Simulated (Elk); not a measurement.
Turning relativity up and down in RbBr

```
CELL_PARAMETERS angstrom
0.00000 3.42700 3.42700
3.42700 0.00000 3.42700
3.42700 3.42700 0.00000
ATOMIC_POSITIONS crystal
Rb 0.00000 0.00000 0.00000
Br 0.50000 0.50000 0.50000
```

The cell is entry 9008706 of the Crystallography Open Database, unrelaxed; the entry departs somewhat from later or room-temperature determinations.

All numbers are PBE results (scalar-relativistic) from Elk 11.2.3 (with local patches), with a Γ-centred 8×8×8 k mesh, Fermi–Dirac smearing of 0.054 eV, R·Kmax = 7.5, lmax = 8, sphere radii Rb 2.86, Br 2.64 bohr, no spin polarisation. Methods: all-electron APW+lo with Dirac cores.

The Elk basis is close to the shipped one, so empty levels can be off by a tenth of an eV or more.

The speed of light is multiplied by the factor in the first column at a fixed cell: 100 is the non-relativistic limit, and factors under 1 make relativity stronger than in nature. Core levels are depths below the Fermi level (valence top where gapped); d and s states are counted within 12 eV under the Fermi level.

```csv
c/c0,gap (eV),Rb 3s (eV),Rb 3p splitting (eV),filled s in the sphere (e),"sphere electrons − Z, Rb"
0.75,?,299.6,16.91,0.03,-1.286
0.8,4.24,297.0,14.69,0.03,-1.288
1,4.41,?,?,0.03,-1.293
100,4.69,279.3,0.00,0.03,-1.302
```

Fill in "Rb 3p splitting (eV)" for the row "1".

9.13.

What belongs in the row "0.75", column "gap (eV)"?

4.17.

What belongs in the row "1", column "Rb 3s (eV)"?

290.3.

One more run gave gap (eV) = 4.62, Rb 3s (eV) = 282.0, Rb 3p splitting (eV) = 2.20, filled s in the sphere (e) = 0.03, sphere electrons − Z, Rb = -1.299. By which factor was the speed of light scaled?

2. The s level of the table deepens steadily as c falls, which places it among the rows.

How does the Rb 3p splitting scale with c?

From c/c0 = 0.75 to 1 it falls from 16.91 to 9.13 eV, a power of c^-2.14. First-order theory gives c^−2; the excess comes from higher orders in (Z/c)², which pull the p1/2 state in.

Timing: 5 timed runs behind this (inputs of 2 atoms) took 28 to 30 s of wall time each (median 29 s), on one thread of Arm Neoverse N1. Launch command: `OMP_NUM_THREADS=1 elk`. The hosts were shared with other jobs, which can slow a run.
